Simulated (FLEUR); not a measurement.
The system is NiO2.

```
CELL_PARAMETERS angstrom
2.79878 0.00000 0.00000
-1.39939 2.42382 0.00000
0.00000 0.00000 4.61827
ATOMIC_POSITIONS crystal
Ni 0.00000 0.00000 0.50000
O 0.33333 0.66667 0.29396
O 0.66667 0.33333 0.70604
```

The cell comes from a database or a generator and needn't be the stable form of this composition.

Base run:

- Program: FLEUR MaX-R8.1 (later development tree)
- Functional: PBEsol
- Potentials or basis: all-electron
- Basis: FLAPW
- Kmax: 5.33 1/bohr
- k mesh: 9 × 9 × 5
- Occupations: fermi-dirac, width 0.05 eV
- Spin: collinear spin, ferromagnetic start
- Starting moments: [1.0, 0.0, 0.0] μB
- Hubbard terms: Ni d U = 2 eV

Its results: band gap on the k mesh 1.41 eV, indirect (least direct gap 1.51 eV); net moment 0.00 μB per cell.

Question: The run is repeated on the same cell with these changes: hubbard terms from Ni d U = 2 eV to Ni d U = 5 eV. What comes out?

Answer: Band gap on the k mesh 1.58 eV, indirect (least direct gap 1.69 eV); net moment 0.00 μB per cell.

Caveats: an odd mesh through Γ misses points on the zone boundary, where band edges often lie.

Of two timed runs behind this (PBEsol+U single point; inputs of 3 atoms), the shorter took 4 min of wall time and the longer 4.5 min, on one thread of Arm Neoverse V2. Launch command: `inpgen -f crystal.txt -profile fastHighL; fleur_MPI`. The hosts were shared, so the times are rough.
